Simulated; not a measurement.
These are results of DFT PBE, scalar-relativistic, plane waves, PAW, not measurements. All cells share a 420 eV cutoff and Γ-centred k meshes spaced at most about 0.3 Å⁻¹ (about 0.25 or finer for metals, 2π included). Collinear spin in cells that started with moments and kept them past the coarse steps, no spin elsewhere.

All energies are static (0 K, no zero-point motion).

Compare these two cells of FeCoGe, each relaxed at this level.

A. (site moments Fe 2.4 (×2); Co 0.5 (×2) μB)

```cif
data_structure
_symmetry_space_group_name_H-M 'P6_3/mmc'
_symmetry_Int_Tables_number 194
_cell_length_a 4.0750
_cell_length_b 4.0750
_cell_length_c 5.0436
_cell_angle_alpha 90.000
_cell_angle_beta 90.000
_cell_angle_gamma 120.000
_cell_volume 72.53
loop_
_atom_site_label
_atom_site_type_symbol
_atom_site_symmetry_multiplicity
_atom_site_Wyckoff_symbol
_atom_site_fract_x
_atom_site_fract_y
_atom_site_fract_z
_atom_site_occupancy
Fe1 Fe 2 a 0.00000 0.00000 0.50000 1
Co1 Co 2 d 0.66667 0.33333 0.25000 1
Ge1 Ge 2 c 0.66667 0.33333 0.75000 1
```

B. (site moments Fe 1.4 (×2); Co 1.5 (×2) μB)

```cif
data_structure
_symmetry_space_group_name_H-M 'P4_2/mmc'
_symmetry_Int_Tables_number 131
_cell_length_a 4.0611
_cell_length_b 4.0611
_cell_length_c 5.1203
_cell_angle_alpha 90.000
_cell_angle_beta 90.000
_cell_angle_gamma 90.000
_cell_volume 84.45
loop_
_atom_site_label
_atom_site_type_symbol
_atom_site_symmetry_multiplicity
_atom_site_Wyckoff_symbol
_atom_site_fract_x
_atom_site_fract_y
_atom_site_fract_z
_atom_site_occupancy
Fe1 Fe 2 e 0.00000 0.00000 0.25000 1
Co1 Co 2 d 0.00000 0.50000 0.50000 1
Ge1 Ge 2 c 0.00000 0.50000 0.00000 1
```

Question: Which form is favoured at zero pressure, and by what margin per atom?

Answer: A is lower, by 222 meV/atom. A has space group P6_3/mmc (No. 194), 12.1 Å³/atom and no gap on its mesh; B has space group P4_2/mmc (No. 131), 14.1 Å³/atom and no gap. Counting Ge atoms around Co and Fe (those within 1.25 times the shortest such distance or 1.15 times the sum of covalent radii, 1.27 where that leaves under three; a plus sign parts nearer from farther groups), A has Fe 6, Co 5 and B has Fe 4, Co 2+4. The denser one is the lower, and pressure would at first widen the difference. In A, Fe is surrounded by 2 Fe at 2.52 Å, 6 Co at 2.67 Å and 6 Ge at 2.67 Å; Co is surrounded by 3 Ge at 2.35 Å, 2 Ge at 2.52 Å and 6 Fe at 2.67 Å; Ge is surrounded by 3 Co at 2.35 Å, 2 Co at 2.52 Å and 6 Fe at 2.67 Å. In B, Fe is surrounded by 4 Co at 2.40 Å, 4 Ge at 2.40 Å and 2 Fe at 2.56 Å; Co is surrounded by 4 Fe at 2.40 Å, 2 Ge at 2.56 Å and 4 Ge at 2.87 Å; Ge is surrounded by 4 Fe at 2.40 Å, 2 Co at 2.56 Å and 4 Co at 2.87 Å. Origin: A is a Materials Project cell, relaxed; B was invented.

The magnetic state reached may not be the lowest. Cells relaxed within their symmetry can be saddle points. Some structure types and database cells were kept out of the candidates from the start, so a known form may be missing.

Of two of the runs behind this (PBE cell relaxation; inputs of 6 atoms), the shorter took 5.8 min of wall time and the longer 14 min, on one thread of Intel Xeon Platinum 8259CL (Skylake/Cascade Lake). Launch command: `dft run input.yaml --threads 1 --pin off --max-ram 2560MiB --backend cpu --events-out ev --progress --plain --runs-dir out`. The hosts were shared with other jobs. The program was a development build.
